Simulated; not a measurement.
## Rb₂Te: strain energy, fitted

Rb₂Te, Fm-3m, a = 8.426 Å. The structure is a Materials Project entry; whether it is the stable form wasn't checked. The program: PBEsol, PAW, 420 eV, Γ-centred 6×6×4 mesh on 6 atoms, Gaussian smearing 0.02 eV; no spin polarisation. Series: biaxial strain in the a-b plane, c and atoms relaxed; x is the strain in per cent. The axes a, b, c are those of the computed cell (5.958, 5.958, 8.426 Å), along [1 1 0], [-1 1 0], [0 0 1] of the cell named above. y is the free energy over the unstrained cell, V0 = 49.849 Å³/atom.

| x (%) | y (meV/atom) |
| --- | --- |
| -4.5 | ? |
| -3.0 | 6.81 |
| -1.5 | 1.76 |
| 0.0 | 0.00 |
| 1.5 | 1.40 |
| 3.0 | 5.90 |
| 4.5 | 13.39 |

Fit y = c2 x² + c3 x³ to the other rows, turn c2 into a modulus, and predict the missing energy.

Least squares on the rows shown. y = 0.71482 x² − 0.012740 x³. In eV per unit strain² c2 is 7.148; M is the biaxial modulus (E = M V0 ε²): 7.148 × 160.2 / (49.849) = 23 GPa. The unstrained cell keeps some stress along the strain, worth a slope of -0.18 meV/atom per %, which the form leaves out. With a term in x⁴ added, the coefficient of x² becomes 0.6828, 4 % less, which shows how far this figure hangs on the form. At x = -4.5 the fit asked for gives 15.64 meV/atom. The run gave 15.26 meV/atom, so the fit is 0.38 meV/atom too high, 2.5 % of the span of the series, against an rms of 0.13 meV/atom on the fitted rows. The row lies outside the fitted range. With a term in x⁴ added, a fit to the same known rows predicts 16.51 meV/atom, further off still.

Timing: 14 of the runs behind this (inputs of 6 atoms) needed 19 to 75 s of wall time each (median 28 s), on one thread (processor not recorded). For example: PBEsol single point, 23 s; PBEsol cell relaxation (6 runs), 30 to 35 s each. Launch command: `dft run input.yaml --threads 1 --pin off --max-ram 1331MiB --backend cpu --events-out ev --progress --plain --runs-dir out`. This isn't a like-for-like benchmark. The program was a development build.
